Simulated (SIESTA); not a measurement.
## CsH under changes of volume

One of the cells (33.049 Å³/atom); the others are scaled copies at fixed shape and fractional positions:

```
CELL_PARAMETERS angstrom
0.00000 3.20911 3.20911
3.20911 0.00000 3.20911
3.20911 3.20911 0.00000
ATOMIC_POSITIONS crystal
Cs 0.00000 0.00000 0.00000
H 0.50000 0.50000 0.50000
```

| Item | Value |
| --- | --- |
| Program | SIESTA 5.4.2 |
| Functional | PBE |
| Potentials or basis | PseudoDojo 0.4 standard (PBE files) |
| Basis | DZP (energy shift 0.002 Ry; d shell added on Cs) |
| Grid cutoff | 500 Ry |
| Energy shift | 0.002 Ry |
| k mesh | 7 × 7 × 7 |
| Occupations | fermi-dirac, width 0.05 eV |
| Spin | no spin polarisation |

| volume (Å³/atom) | energy over the lowest point (meV/atom) | pressure (GPa) | gap on the mesh (eV) |
| --- | --- | --- | --- |
| 30.457 | 11.34 | 1.2 | 2.51 |
| 31.105 | 7.11 | 0.9 | 2.53 |
| 31.753 | ? | ? | ? |
| 33.049 | 0.50 | 0.2 | 2.59 |
| 33.697 | 0.00 | 0.0 | 2.60 |
| 34.345 | 0.24 | -0.1 | 2.62 |

**Question.** What does the run at 31.753 Å³/atom give?

**Answer.** Energy over the lowest point 4.00 meV/atom; pressure 0.7 GPa; gap on the mesh 2.55 eV.

Worked out: A Birch-Murnaghan fit of order 3 (a polynomial in V^(-2/3)) to the other rows has its minimum at 33.80 Å³/atom with B0 = V·E''(V) = 9.2 GPa and B' = 4.1. It gives 3.96 meV/atom at 31.753 Å³/atom, against the run's 4.00, and -dE/dV = 0.7 GPa, against 0.7. A straight line through the other rows of the gap, of slope 0.912 eV per unit of ln V (its deformation potential), gives 2.55 eV, against the run's 2.55.

Energies are extrapolated to zero smearing.

Caveats: semicore shells carry a single zeta, which can move pressures by several GPa and volumes by a few percent; spin-orbit coupling is left out, which moves the levels of the heavy elements; an odd mesh through Γ misses points on the zone boundary, where band edges often lie; the basis of atomic orbitals isn't converged, which shifts pressures, moduli and gaps.

Timing: 6 timed runs behind this (PBE single point; inputs of 2 atoms) took 11 to 14 s of wall time each (median 13 s), on one thread of Arm Neoverse V1. Launch command of the longest: `siesta < CsH.fdf > CsH.out 2>&1`. The hosts were shared with other jobs, which can slow a run.
